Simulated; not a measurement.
# LaAlGe: the cost of one run

Method: DFT r²SCAN, scalar-relativistic, plane waves, PAW.

2 further runs of the same task are left out: 2 that didn't finish.

**1. The system as given**

The structure is tetragonal, space group I4_1md (No. 109). Conventional cell: a = 4.380 Å, b = 4.380 Å, c = 14.754 Å, α = 90.00°, β = 90.00°, γ = 90.00°. Around La (site symmetry 2mm) lie 6 Ge at 3.29 to 3.33 Å and 6 Al at 3.29 to 3.33 Å. Around Al (site symmetry 2mm) lie 3 Ge at 2.46 to 2.51 Å. Around Ge (site symmetry 2mm) lie 3 Al at 2.46 to 2.51 Å.

Coordinates:

```
La Al Ge
1.0
    -2.18976    2.18976    7.37690
     2.18976   -2.18976    7.37690
     2.18976    2.18976   -7.37690
La Al Ge
2 2 2
Direct
  0.74967 0.74967 0.00000
  0.49967 0.99967 0.50000
  0.33283 0.33283 0.00000
  0.08283 0.58283 0.50000
  0.16579 0.16579 0.00000
  0.91579 0.41579 0.50000
```

This cell comes from an earlier session at r²SCAN: 23.582 Å³/atom at -0.04 GPa, on a 10×10×10 mesh.

The changes: atom 4 (Al) moved 0.05 Å along y; strain e2 = +0.03, atoms carried along; all atoms moved at random (σ = 0.03 Å), cell strained at random (1 %).

**2. Atom 4 (Al) moved 0.05 Å along y**

Input file input.yaml:

```yaml
crystal:
  lattice:
    - [-2.1897554723, 2.1897554723, 7.3768974985]
    - [2.1897554723, -2.1897554723, 7.3768974985]
    - [2.1897554723, 2.1897554723, -7.3768974985]
  atoms:
    - { symbol: La, position: [0.7496735744, 0.7496735744, 0.0] }
    - { symbol: La, position: [0.4996735744, -0.0003264256, 0.5] }
    - { symbol: Al, position: [0.3328330389, 0.3328330389, 0.0] }
    - { symbol: Al, position: [0.0942498388, 0.5828330389, 0.5114167999] }
    - { symbol: Ge, position: [0.1657933867, 0.1657933867, 0.0] }
    - { symbol: Ge, position: [0.9157933867, 0.4157933867, 0.5] }
basis:
  ecutwfc: 500
  ecutrho_ratio: 4
kpoints:
  mp_grid: { grid: [10, 10, 10] }
hamiltonian:
  xc: r2scan
scf:
  occupations: { method: gaussian, width: 0.05 }
output:
  forces: true
  stress: true
  eigenvalues: true
  write_density: true
  write_potential: true
  elf: true
  volumetric_format: npy
```

The run is started by

```sh
> dft run input.yaml --threads 4 --pin off --max-ram 8192MiB --backend cpu --events-out ev --progress --plain --runs-dir out
```

What time and memory should one allow on 4 threads of Intel Xeon 6975P-C (Granite Rapids), shared host?

About 50 s, with a peak of 1.8 GiB.
